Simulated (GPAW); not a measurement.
# BiSb (R3m) in GPAW: convergence with k mesh

Aim: find how far k mesh must go before the results for BiSb settle, at r2SCAN. This setting moves, with any that are tied to it; all else stays.

Program: GPAW 26.7.0. These are calculated values, not measurements. Logs are shortened: lines on timing, memory, paths and dates and some standing lists are left out, and cuts for length are marked. The log counts tension as positive stress, the text compression.

**1. Starting point**

The structure is trigonal, space group R3m (No. 160). Conventional cell: a = 4.453 Å, b = 4.453 Å, c = 11.925 Å, α = 90.00°, β = 90.00°, γ = 120.00°. Around Bi (site symmetry 3m) lie 3 Sb at 3.01 Å. Sb (site symmetry 3m) is surrounded by 3 Bi at 3.01 Å.

The cell comes from a database or a generator and needn't be the stable form of this composition.

**2. With k mesh 2 × 2 × 2**

Input file run.py:

```python
from ase import Atoms
from ase.dft.bandgap import bandgap
from ase.io import write
from ase.units import GPa
from gpaw import GPAW, PW

atoms = Atoms(['Bi', 'Sb'],
              cell=[[2.226295638, 1.2853523859, 3.97514957],
                    [-2.226295638, 1.2853523859, 3.97514957],
                    [0.0, -2.5707047718, 3.97514957]],
              scaled_positions=[[0.23196749, 0.23196749, 0.23196749],
                                [0.76803116, 0.76803116, 0.76803116]],
              pbc=True)

calc = GPAW(mode=PW(600),
            xc='MGGA_X_R2SCAN+MGGA_C_R2SCAN',
            kpts={'size': (2, 2, 2), 'gamma': True},
            occupations={'name': 'fermi-dirac', 'width': 0.05},
            nbands=25,
            convergence={'density': 1e-05, 'energy': 1e-05},
            maxiter=100,
            txt='gpaw.txt')
atoms.calc = calc
energy = atoms.get_potential_energy()
forces = atoms.get_forces()
stress = atoms.get_stress()
calc.write('gs.gpw')
write('result.traj', atoms)
print(f'Energy: {energy:.6f} eV')
print('Forces (eV/A):')
print(forces.round(4))
print('Stress (GPa):', (stress / GPa).round(3))
print('Fermi level:', round(calc.get_fermi_level(), 4), 'eV')
print(f'Gap: {bandgap(calc)[0]:.4f} eV, direct: {bandgap(calc, direct=True)[0]:.4f} eV')
```

Potentials or basis: GPAW PAW data sets (gpaw-data 1.2.1), pw.

Command:

```bash
> OMP_NUM_THREADS=1 python run.py
```

gpaw.txt:

```text
__  _  _
 | _ |_)|_||  |
 |__||  | ||/\| - 26.7.0

Input parameters:
  mode=PW(ecut=600.0),
  convergence={'density': 1e-05, 'energy': 1e-05},
  kpts=MonkhorstPack(size=(2, 2, 2), gamma=True),
  maxiter=100,
  nbands=25,
  occupations=Occupations(name='fermi-dirac', width=0.05),
  xc=XC(name='MGGA_X_R2SCAN+MGGA_C_R2SCAN')

Diagonalizing LCAO Hamiltonian
Converting LCAO to pw mode

       Sb

       Bi

Atoms  # Å, Bohr magnetons
|   | symbol |        x |         y |        z |    initial magnetic moments |
|---|--------|----------|-----------|----------|-----------------------------|
| 0 |     Bi | 0.000000 | -0.000000 | 2.766316 | ( 0.0000,  0.0000,  0.0000) |
| 1 |     Sb | 0.000000 |  0.000000 | 9.159116 | ( 0.0000,  0.0000,  0.0000) |

Unit cell  # Å
| periodic |         x |         y |        z |  lengths |    angles |
|----------|-----------|-----------|----------|----------|-----------|
|      yes |  2.226296 |  1.285352 | 3.975150 | 4.733956 | 56.105247 |
|      yes | -2.226296 |  1.285352 | 3.975150 | 4.733956 | 56.105247 |
|      yes |  0.000000 | -2.570705 | 3.975150 | 4.733956 | 56.105247 |

Number of symmetries: 6
Symmetry operations  # r_c * U_cc + t_c -> r_c
|   | kind |            matrix            |
|---|------|------------------------------|
| 0 |  E   |  1, 0, 0,  0, 1, 0,  0, 0, 1 |
| 1 |  σ   |  1, 0, 0,  0, 0, 1,  0, 1, 0 |
| 2 |  σ   |  0, 1, 0,  1, 0, 0,  0, 0, 1 |
| 3 |  C3  |  0, 1, 0,  0, 0, 1,  1, 0, 0 |
| 4 |  C3  |  0, 0, 1,  1, 0, 0,  0, 1, 0 |
| 5 |  σ   |  0, 0, 1,  0, 1, 0,  1, 0, 0 |

BZ-sampling:
  Number of BZ points: 8
  Number of IBZ points: 4

  Monkhorst-Pack size: [2, 2, 2]
  Monkhorst-Pack shift: [0.25, 0.25, 0.25]

K-points  # in reciprocal-cell coordinates
|   |                                coordinates |     weight |
|---|--------------------------------------------|------------|
| 0 | (  0.00000000,   0.00000000,   0.00000000) | 0.12500000 |
| 1 | (  0.50000000,   0.00000000,   0.00000000) | 0.37500000 |
| 2 | (  0.50000000,   0.50000000,   0.00000000) | 0.37500000 |
| 3 | (  0.50000000,   0.50000000,   0.50000000) | 0.12500000 |

Plane wave coefficients: 2294
Cutoff: 600.0 eV

Spin-components: 1 (collinear spins)
Bands:           25
Projectors:      12
Spin-degeneracy: 2
Datatype:        complex128

Parallelization:
  kpt:    1
  domain: 1
  band:   1

Density:
  Valence electrons: 30.0
  Components: 1
  Grid points: [27 27 27]
  Charge: 0.0  # |e|

Potential:
  Grid points: [27 27 27]

species:
  Bi:
    name:    Bismuth
    Z:       83.0
    valence: 15
    core:    68
    charge:  0.0  # [|e|]
    compensation charges:
      type: gauss
      rc: 0.38  # [Å]
      lmax: 2
    cutoffs:
      filter: 2.23  # [Å]
      core: 2.33  # [Å]
    projectors
    | kind |    occ | energy [eV] | rcut [Å] |
    |------|--------|-------------|----------|
    |   6s |  2.000 |     -14.385 |    1.286 |
    |   6p |  3.000 |      -4.580 |    1.275 |
    |   5d | 10.000 |     -27.119 |    1.349 |
    |    s |        |      12.827 |    1.286 |
    |    p |        |      22.631 |    1.275 |
    |    d |        |       0.093 |    1.349 |

    Using partial waves for Bi as LCAO basis

  Sb:
    name:    Antimony
    Z:       51.0
    valence: 15
    core:    36
    charge:  0.0  # [|e|]
    compensation charges:
      type: gauss
      rc: 0.36  # [Å]
      lmax: 2
    cutoffs:
      filter: 2.23  # [Å]
      core: 2.23  # [Å]
    projectors
    | kind |    occ | energy [eV] | rcut [Å] |
    |------|--------|-------------|----------|
    |   5s |  2.000 |     -12.815 |    1.154 |
    |   5p |  3.000 |      -4.830 |    1.233 |
    |   4d | 10.000 |     -33.514 |    1.196 |
    |    s |        |      14.396 |    1.154 |
    |    p |        |      22.381 |    1.233 |
    |    d |        |      -6.303 |    1.196 |

    Using partial waves for Sb as LCAO basis

Reference energy: -761129.941201  # eV

eigensolver:
  PPCG
  Converge bands: occupied
  niter=2

density mixing:
  MSR1-Mixer
  Pratt-step length: 0.05
  Maximum mixing coefficient: 0.75
  Old densities: 10
  SVD Regularization: 0.005
  Good broyden scale: 1.0
  Trust region scale: 1.0
  Backstep threshold: 4.0
  History deletion threshold: 6.0
  Fourier metric: weight=20.0, sigma=0.015

occupation numbers:
  Fermi-Dirac:
    width: 0.0500  # eV

poisson solver:
  ecut: 4800.0  # eV

xc functional:
  name: MGGA_X_R2SCAN+MGGA_C_R2SCAN with 2 nearest neighbor stencil

convergence criteria:
[... 6 lines left out ...]
|iter     | |      energy | eigst |  dens |
|---------|-|-------------|-------|-------|
|iter:   1| |  -43.704378 | +0.06 |       |
|iter:   2| |  -39.543513 | -1.22 | -1.47 |
|iter:   3| |  -39.550044 | -1.71 | -1.49 |
|iter:   4| |  -39.548439 | -2.59 | -1.81 |
|iter:   5| |  -39.543803 | -3.31 | -2.01 |
|iter:   6| |  -39.544602 | -3.82 | -2.35 |
|iter:   7| |  -39.545331 | -4.06 | -2.78 |
|iter:   8| |  -39.545353 | -5.17 | -3.39 |
|iter:   9| |  -39.545364c| -5.78 | -4.03 |
|iter:  10| |  -39.545363c| -6.43 | -4.41 |
|iter:  11| |  -39.545364c| -7.44c| -4.88 |
|iter:  12| |  -39.545364c| -8.51c| -5.77c|

Converged in 12 steps
Energy contributions relative to reference atoms: (reference = -761129.941201)

Energy contributions:
  Kinetic:          27.856829
  Coulomb:         -24.984007
  Zero:             -1.313637
  External:          0.000000
  Xc:              -41.102014
  Entropy:          -0.005071
  Spinorbit:         0.000000
  ----------------------------
  Free energy:     -39.547899
  Extrapolated:    -39.545364

dipole moment: (0.000000, -0.000000, -1.586721)  # |e|*Ang

Fermi level: 5.811
Eigenvalues  # (at kpt = [0.000, 0.000, 0.000])
| band index |      eig [eV] | occ [0-2] |
|------------|---------------|-----------|
|          0 |       -23.500 |     2.000 |
|        ... |               |           |
|          7 |       -17.887 |     2.000 |
|          8 |       -17.825 |     2.000 |
|          9 |       -17.825 |     2.000 |
|         10 |        -7.176 |     2.000 |
|         11 |        -0.253 |     2.000 |
|         12 |         4.109 |     2.000 |
[... 8 lines left out ...]
|         21 |        13.037 |     0.000 |
|         22 |        13.348 |     0.000 |
|        ... |               |           |
|         24 |        13.883 |     0.000 |

Gap: 0.451 eV
Transition (v -> c):
  (s=0, k=1, n=14, [0.50, 0.00, 0.00]) -> (s=0, k=1, n=15, [0.50, 0.00, 0.00])
No difference between direct/indirect transitions

Forces  # eV/Ang
|        x |       y |        z |
|----------|---------|----------|
| -0.00000 | 0.00000 | -2.44882 |  # Bi   0
|  0.00000 | 0.00000 |  2.44879 |  # Sb   1

Stress tensor  # eV/Ang^3
|         x |         y |         z |
|-----------|-----------|-----------|
| -0.038064 |  0.000000 | -0.000000 |
|  0.000000 | -0.038064 | -0.000000 |
| -0.000000 | -0.000000 | -0.032645 |

# Writing to gs.gpw (mode='')
```

It took 13 s on 1 thread of Intel Xeon 6975P-C (Granite Rapids), shared host; peak memory 0.36 GiB.

What came out:

| Property | Result |
| --- | --- |
| Free energy | -39.5479 eV |
| Pressure | 5.8 GPa |
| Largest force | 2.449 eV/Å |
| Band gap on the k mesh | 0.45 eV, direct |

**3. With k mesh 3 × 3 × 3**

Changes to run.py since step 2:

```diff
@@ -16,3 +16,3 @@
             xc='MGGA_X_R2SCAN+MGGA_C_R2SCAN',
-            kpts={'size': (2, 2, 2), 'gamma': True},
+            kpts={'size': (3, 3, 3), 'gamma': True},
             occupations={'name': 'fermi-dirac', 'width': 0.05},
```

Potentials or basis: GPAW PAW data sets (gpaw-data 1.2.1), pw.

Command:

```bash
> OMP_NUM_THREADS=1 python run.py
```

Run time: 17 s. Hardware: 1 thread of Intel Xeon 6975P-C (Granite Rapids), shared host; peak memory 0.36 GiB.

Results:

```yaml
Free_energy: -41.2401 eV
Pressure: -0.1 GPa
Largest_force: 0.187 eV/Å
Band_gap_on_the_k_mesh: 1.50 eV, indirect (least direct gap 1.61 eV)
```

**4. With k mesh 4 × 4 × 4**

Changes to run.py since step 3:

```diff
@@ -16,3 +16,3 @@
             xc='MGGA_X_R2SCAN+MGGA_C_R2SCAN',
-            kpts={'size': (3, 3, 3), 'gamma': True},
+            kpts={'size': (4, 4, 4), 'gamma': True},
             occupations={'name': 'fermi-dirac', 'width': 0.05},
```

Command:

```bash
> OMP_NUM_THREADS=1 python run.py
```

Wall time 33 s (1 thread of Intel Xeon 6975P-C (Granite Rapids), shared host); peak memory 0.37 GiB.

It converged, with:

* Free energy: -41.1644 eV
* Pressure: -0.3 GPa
* Largest force: 0.266 eV/Å
* Band gap on the k mesh: 0.47 eV, direct

**5. With k mesh 5 × 5 × 5**

Changes to run.py since step 4:

```diff
@@ -16,3 +16,3 @@
             xc='MGGA_X_R2SCAN+MGGA_C_R2SCAN',
-            kpts={'size': (4, 4, 4), 'gamma': True},
+            kpts={'size': (5, 5, 5), 'gamma': True},
             occupations={'name': 'fermi-dirac', 'width': 0.05},
```

Command:

```bash
> OMP_NUM_THREADS=1 python run.py
```

It took 45 s on 1 thread of Intel Xeon 6975P-C (Granite Rapids), shared host; peak memory 0.38 GiB.

Results (log left out):

```
Free energy            : -41.1437 eV
Pressure               : -0.3 GPa
Largest force          : 0.136 eV/Å
Band gap on the k mesh : 0.41 eV, indirect (least direct gap 0.65 eV)
```

**6. With k mesh 6 × 6 × 6**

Changes to run.py since step 5:

```diff
@@ -16,3 +16,3 @@
             xc='MGGA_X_R2SCAN+MGGA_C_R2SCAN',
-            kpts={'size': (5, 5, 5), 'gamma': True},
+            kpts={'size': (6, 6, 6), 'gamma': True},
             occupations={'name': 'fermi-dirac', 'width': 0.05},
```

Potentials or basis: GPAW PAW data sets (gpaw-data 1.2.1), pw.

Command:

```bash
> OMP_NUM_THREADS=1 python run.py
```

Wall time 77 s (1 thread of Intel Xeon 6975P-C (Granite Rapids), shared host); peak memory 0.4 GiB.

Results (log left out):

```yaml
Free_energy: -41.1285 eV
Pressure: -0.1 GPa
Largest_force: 0.102 eV/Å
Band_gap_on_the_k_mesh: 0.20 eV, indirect (least direct gap 0.47 eV)
```

**7. With k mesh 7 × 7 × 7**

Changes to run.py since step 6:

```diff
@@ -16,3 +16,3 @@
             xc='MGGA_X_R2SCAN+MGGA_C_R2SCAN',
-            kpts={'size': (6, 6, 6), 'gamma': True},
+            kpts={'size': (7, 7, 7), 'gamma': True},
             occupations={'name': 'fermi-dirac', 'width': 0.05},
```

Command:

```bash
> OMP_NUM_THREADS=1 python run.py
```

It took 1.7 min on 1 thread of Intel Xeon 6975P-C (Granite Rapids), shared host; peak memory 0.41 GiB.

It converged, with:

| Quantity | Value |
| --- | --- |
| Free energy | -41.1226 eV |
| Pressure | -0.2 GPa |
| Largest force | 0.047 eV/Å |
| Band gap on the k mesh | 0.34 eV, indirect (least direct gap 0.75 eV) |

**8. With k mesh 8 × 8 × 8**

Changes to run.py since step 7:

```diff
@@ -16,3 +16,3 @@
             xc='MGGA_X_R2SCAN+MGGA_C_R2SCAN',
-            kpts={'size': (7, 7, 7), 'gamma': True},
+            kpts={'size': (8, 8, 8), 'gamma': True},
             occupations={'name': 'fermi-dirac', 'width': 0.05},
```

Command:

```bash
> OMP_NUM_THREADS=1 python run.py
```

It took 2.5 min on 1 thread of Intel Xeon 6975P-C (Granite Rapids), shared host; peak memory 0.44 GiB.

It converged, with:

```yaml
Free_energy: -41.1135 eV
Pressure: -0.1 GPa
Largest_force: 0.048 eV/Å
Band_gap_on_the_k_mesh: 0.09 eV, indirect (least direct gap 0.46 eV)
```

**9. Result**

```
   k mesh  energy less the tightest run, at zero smearing (meV/atom)  pressure (GPa)  largest force (eV/Å)  gap on the mesh (eV)  SCF cycles  CPU time (s)  peak memory (GiB)
2 × 2 × 2                                                     783.74            5.81                 2.449                 0.451          12            13               0.36
3 × 3 × 3                                                     -63.63           -0.12                 0.187                 1.501          11            17               0.36
4 × 4 × 4                                                     -25.63           -0.26                 0.266                 0.467          11            33               0.37
5 × 5 × 5                                                     -15.24           -0.28                 0.136                 0.408          11            45               0.38
6 × 6 × 6                                                      -7.44           -0.14                 0.102                 0.199          11            77                0.4
7 × 7 × 7                                                      -4.72           -0.19                 0.047                 0.338          11           100               0.41
8 × 8 × 8                                                       0.00           -0.13                 0.048                 0.086          11           150               0.44
```

Against the tightest run, the pressure stays within 0.1 GPa from 6 × 6 × 6 on; the largest force stays within 0.005 eV/Å from 7 × 7 × 7 on. Not settled before the last step: the energy (to 1 meV/atom), the gap on the mesh (to 0.01 eV). Meshes of other sizes hit other points, so gaps and Fermi surfaces needn't settle smoothly. The tightest run that finished is the yardstick and may itself not be fully converged.

Caveats: the PAW data sets were made with another functional, which shifts forces and pressure a little; spin-orbit coupling is left out, which as a rule narrows the gap of such compounds by several tenths of an eV.
